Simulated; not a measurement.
RbMnO₄: do the settings matter for the field gradients?

Cell: a COD entry, atoms as given.

```cif
data_RbMnO4
_symmetry_space_group_name_H-M 'Pnma'
_symmetry_Int_Tables_number 62
_cell_length_a 9.5411
_cell_length_b 5.7392
_cell_length_c 7.6363
_cell_angle_alpha 90.000
_cell_angle_beta 90.000
_cell_angle_gamma 90.000
loop_
_atom_site_label
_atom_site_type_symbol
_atom_site_symmetry_multiplicity
_atom_site_Wyckoff_symbol
_atom_site_fract_x
_atom_site_fract_y
_atom_site_fract_z
Rb Rb 4 c 0.3158 0.2500 0.6570
Mn Mn 4 c 0.4410 0.2500 0.1973
O9 O 4 c 0.5972 0.2500 0.1196
O13 O 4 c 0.3264 0.2500 0.0447
O17 O 8 d 0.4193 0.0232 0.3173
```

One atom of each set is listed.

Reference run. All values are calculated (DFT, PBE, plane waves and PAW, scalar-relativistic, 420 eV cutoff, Γ-centred 3×4×3 k-points, Fermi–Dirac smearing 0.02 eV), not measured.

**Question.** The input is changed as follows: `accuracy`: not typed → high; `hamiltonian.xc`: pbe → rpbe; `scf.n_extra_bands`: not typed → 4. What happens to V_zz (10²¹ V/m²) and η?

**Answer.** 

```
site  V_zz reference  η reference  V_zz changed  η changed
  Rb            2.30         0.82          2.30       0.82
  Mn           -0.86         0.50         -0.86       0.49
  O9            4.30         0.13          4.50       0.12
 O13            4.25         0.14          4.45       0.13
 O17            4.73         0.16          4.93       0.15
```

The largest change of V_zz is on O13, from 4.25 to 4.45. In per cent, |V_zz| changes by 0 on Rb, +1 on Mn, +4 to +5 on O (all sites that start above 0.5). SCF iterations: 12 and 16.

On the reference run: The largest force is 0.5 eV/Å, so the atoms aren't at the calculated equilibrium and relaxing them would move these values. Without spin–orbit coupling (the program notes it for Rb) the gradients can shift by some per cent, and by up to a factor of two, as the program warns.

Timing: of two timed runs behind this (inputs of 24 atoms), the shorter needed 81 s of wall time and the longer 83 s, on one thread of Arm Neoverse V2. Launch command: `dft run input.yaml --threads 1 --pin off --max-ram 3072MiB --backend cpu --events-out ev --progress --plain --runs-dir out`. The hosts were shared, so the times are rough. The program was a development build.
